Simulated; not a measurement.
Zone-centre phonons of YSb at 3 GPa: input and output

The calculation used DFT PBEsol, scalar-relativistic, plane waves, PAW.

Launched with:
```bash
dft run input.yaml --threads 1 --pin off --max-ram 3072MiB --backend cpu --events-out ev --progress --plain --runs-dir out
```

Input (bare energies are in eV):
```yaml
crystal:
  lattice:
    - [0.0, 3.0156579187, 3.0156579187]
    - [3.0156579187, 0.0, 3.0156579187]
    - [3.0156579187, 3.0156579187, 0.0]
  atoms:
    - { symbol: "Y", position: [0.5, 0.5, 0.5] }
    - { symbol: Sb, position: [0.0, 0.0, 0.0] }
basis:
  ecutwfc: 420
kpoints:
  mp_grid: { grid: [12, 12, 12] }
hamiltonian:
  xc: pbesol
scf:
  occupations: { method: fermi_dirac, width: 0.15 }
output:
  eigenvalues: true
phonons:
  method: dfpt
  eigenvectors: true
```

The end of the output:
```
--- Phonons (Γ-DFPT): 2 representative perturbations + reference, on 163 of 1728 k-points (Σ response iterations 6) ---
  k mesh reduced under 8 symmetry operations, with k and −k counted as one. Each operation leaves every solved perturbation unchanged. A smaller set is not used because it would not reduce the number of displacements ...
  ASR residual: 2.242e-4 → 0.000e0 eV/Å²; symmetrization residual: 3.914e-5 eV/Å²
  ASR residual per site (eV/Å²): 2.24e-4 4.78e-6
  Γ frequencies (cm⁻¹): 0.00 0.00 0.00 183.39 183.39 183.39
  non-analytic LO–TO correction: not included (Born effective charges unavailable; polar crystals: no LO–TO splitting at Γ)
```

Time: 42 s on 1 thread of Arm Neoverse V1, with other jobs on the host, peak memory 0.75 GiB.

In a metal, frequencies and elastic constants depend on the k mesh and the smearing, soft modes and shear constants most.